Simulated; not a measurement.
## Calculated gradients around a point defect for CdSe with Zn replacing Cd

Defect: Zn replacing Cd, neutral cell, 32 atoms; a supercell of CdSe (wurtzite type, P6_3mc) built from a COD entry (the entry's cell lengths or inner coordinates differ somewhat from later room-temperature determinations), with all atoms left at the host's positions.

Space group P3m1 (No. 156); a = 8.6000, c = 14.0400 Å, γ = 120.00°.

| site | Wyckoff | site symmetry | x | y | z |
| --- | --- | --- | --- | --- | --- |
| Zn | 1a | 3m. | 0.0000 | 0.0000 | 0.0000 |
| Cd2 | 1a | 3m. | 0.0000 | 0.0000 | 0.5000 |
| Cd3 | 3d | .m. | 0.0000 | 0.5000 | 0.0000 |
| Cd4 | 3d | .m. | 0.0000 | 0.5000 | 0.5000 |
| Cd9 | 3d | .m. | 0.1667 | 0.8333 | 0.2500 |
| Cd10 | 3d | .m. | 0.1667 | 0.8333 | 0.7500 |
| Cd15 | 1c | 3m. | 0.6667 | 0.3333 | 0.2500 |
| Cd16 | 1c | 3m. | 0.6667 | 0.3333 | 0.7500 |
| Se17 | 1a | 3m. | 0.0000 | 0.0000 | 0.1925 |
| Se18 | 1a | 3m. | 0.0000 | 0.0000 | 0.6925 |
| Se19 | 3d | .m. | 0.0000 | 0.5000 | 0.1925 |
| Se20 | 3d | .m. | 0.0000 | 0.5000 | 0.6925 |
| Se25 | 3d | .m. | 0.1667 | 0.8333 | 0.4425 |
| Se26 | 3d | .m. | 0.1667 | 0.8333 | 0.9425 |
| Se31 | 1c | 3m. | 0.6667 | 0.3333 | 0.4425 |
| Se32 | 1c | 3m. | 0.6667 | 0.3333 | 0.9425 |

One atom of each set is listed.

Level of theory: DFT, PBE, plane waves and PAW, scalar-relativistic, 420 eV cutoff, Γ-centred 3×3×2 k-points, Fermi–Dirac smearing 0.01 eV.

V_zz is the principal component of the electric field gradient with the largest magnitude, η = (V_xx − V_yy)/V_zz and C_Q = eQV_zz/h.

Moments used: Q(67Zn) = 122.0 mb. A dash for C_Q marks nuclei without such a moment.

The last gradient column comes from a run on the pure host: its own cell of 4 atoms at the same lattice, PBE, 9×9×5 k-points, atoms as given. Small differences can come from the two k-meshes. The host run has forces up to 0.3 eV/Å, so its positions are off equilibrium and its gradients hang on them. Its pressure is 3 GPa.

(1) What gradients do the nuclei at and around the defect feel?

Results:

(1) The run is not spin-polarised.

```tsv
site	atoms alike	distance (Å)	V_zz (10²¹ V/m²)	η	C_Q (MHz)	V_zz (η) in the pure host
Zn	1	0.00	1.31	0.00	3.86	Cd 3.00 (0.00)
Se26	3	2.61	3.46	0.64	–	-1.62 (0.00)
Se17	1	2.70	0.87	0.00	–	-1.62 (0.00)
Cd9	3	4.30	3.08	0.02	–	3.00 (0.00)
Cd10	3	4.30	3.06	0.01	–	3.00 (0.00)
Cd3	3	4.30	2.98	0.01	–	3.00 (0.00)
Se18	1	4.32	-1.61	0.00	–	-1.62 (0.00)
Se32	1	5.03	-1.41	0.00	–	-1.62 (0.00)
Se19	3	5.08	-1.45	0.09	–	-1.62 (0.00)
Cd15	1	6.08	3.07	0.00	–	3.00 (0.00)
Cd16	1	6.08	3.00	0.00	–	3.00 (0.00)
Se20	3	6.09	-1.47	0.02	–	-1.62 (0.00)
Se31	1	7.95	-1.52	0.00	–	-1.62 (0.00)
Cd4	3	8.23	3.05	0.00	–	3.00 (0.00)
```

The nearest sites are listed, then the nearest (where missing) and the farthest of each element: 14 of 16 sites, with |V_zz| up to 2.96 on the others.

Against the pure host, among the host's own atoms, the gradient tensor moves most on Se26 at 2.61 Å, by 2.81 along its most changed direction (V_zz from -1.62 to 3.46, now along another axis); on Cd4, the farthest listed (8.23 Å), it moves by 0.05. On Se26 the largest value lies along another axis than in the host, so the two V_zz can't be compared directly. On Se17 the defect's part outweighs the host's, and V_zz turns sign along the same axis.

The impurity has 4 Se at 2.61–2.70 Å.

The defect repeats with the cell of 32 atoms, so it feels its images. Cd3, Se32, Se19, Cd15, Cd16, Se20 and Se31 and others lie about as near to a second image as to the first, so V_zz and η there (zeros too) aren't those beside a lone defect. Without spin–orbit coupling (the program notes it for Cd) the gradients can shift by some per cent, and by up to a factor of two as the program warns. With a gap of 0.7 eV on this mesh, small gradients can still move by 0.1 × 10²¹ V/m² or more as the k-mesh gets denser. The neighbours have not yet relaxed around the defect (largest force 1.0 eV/Å), and relaxing can change the values around it severalfold.

Time and hardware: of two timed runs behind this (inputs of 4 to 32 atoms), the shorter took 41 s of wall time and the longer 2.6 min, on 1 to 4 threads of Arm Neoverse N1. Launch command of the longer: `dft run input.yaml --threads 4 --pin off --max-ram 8192MiB --backend cpu --events-out ev --progress --plain --runs-dir out`. The machines were shared, and the program was a development build.
